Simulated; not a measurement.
SnS$_{2}$: computed properties

Level of theory: DFT PBE+D3(BJ), scalar-relativistic, plane waves, PAW.

Plane waves to 420 eV, a k mesh through Γ of 12×12×4 on the computed 6-atom cell and Gaussian smearing (0.02 eV); no spin polarisation.

The structure is relaxed at this level of theory with its symmetry kept. This form isn't the usual stable structure of the compound.

```
Sn S
1.0
     3.66851    0.00000    0.00000
    -1.83425    3.17702    0.00000
     0.00000    0.00000   11.65268
Sn S
2 4
Direct
  0.33333 0.66667 0.62508
  0.66667 0.33333 0.12508
  0.66667 0.33333 0.75188
  0.33333 0.66667 0.25188
  0.00000 0.00000 0.99804
  0.00000 0.00000 0.49804
```

**Question.** Kohn–Sham band gap?

**Answer.** 1.07 eV.

**Question.** Löwdin character of the top 1 eV of the valence band?

**Answer.** S 3p 95 %.

**Question.** Löwdin character of the lowest 1 eV of the conduction band?

**Answer.** S 3p 55 %, Sn 5s 35 %, unprojected 6 %.

**Question.** Bader charges (e)?

**Answer.** Sn (2 in the cell) 1.55, S (2 in the cell) -0.78, S (2 in the cell) -0.78.

Time and hardware: a run of the PBE+D3(BJ) single point behind this (6 atoms in its input) took 4 min on one thread of Intel Xeon at 2.7 GHz, with a peak memory of 0.74 GiB. The host was shared, and the program was a development build.
